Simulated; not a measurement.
The system is ZnPt.

```
Pt Zn
1.0
     2.86400    0.00000    0.00000
     0.00000    2.86400    0.00000
     0.00000    0.00000    3.51000
Pt Zn
1 1
Direct
  0.00000 0.00000 0.00000
  0.50000 0.50000 0.50000
```

- Program: an electronic-structure code
- Task: relaxation of cell and atoms
- Functional: LDA
- Potentials or basis: all-electron LAPW, scalar-relativistic
- Basis error allowed: 0.001 eV/atom
- k mesh: 9 × 9 × 8
- Occupations: fermi-dirac, width 0.05 eV
- Spin: no spin polarisation
- Hubbard terms: Pt d U = 5 eV

At the start: volume 14.40 Å³/atom.

**Question.** How do energy, volume and symmetry change on relaxing?

**Answer.** Over 6 steps the energy falls by 32.1 meV/atom and the volume is 13.56 Å³/atom (-5.8 %); space group P4/mmm (No. 123, to 0.05 Å).

Step by step:
| step | energy change (eV) | largest force (eV/Å) | volume (Å³) |
| --- | --- | --- | --- |
| 1 | 0.0000 | 0.0000 | 28.79 |
| 2 | -0.0438 | 0.0000 | 26.34 |
| 3 | -0.0633 | 0.0000 | 27.22 |
| 4 | -0.0641 | 0.0000 | 27.14 |
| 5 | -0.0643 | 0.0000 | 27.12 |
| 6 | -0.0643 | 0.0000 | 27.12 |

Final structure:
```
Pt Zn
1.0
     2.84197    0.00000    0.00000
     0.00000    2.84197    0.00000
     0.00000    0.00000    3.35730
Pt Zn
1 1
Direct
  0.00000 0.00000 0.00000
  0.50000 0.50000 0.50000
```

Caveat: U is the effective U less J, on atomic orbitals that reach past the spheres; U without spin polarisation on a metal has little footing; the U is typed as a test and isn't derived for this compound.

The LDA+U cell relaxation behind this (2 atoms in its input) needed 2 min (wall time) on one thread of Arm Neoverse V2, with a peak memory of 0.51 GiB. The command was `dft run input.yaml --threads 1 --pin off --max-ram 3072MiB --backend cpu --events-out ev --progress --plain --runs-dir out`. The host was shared with other jobs. The program was a development build.
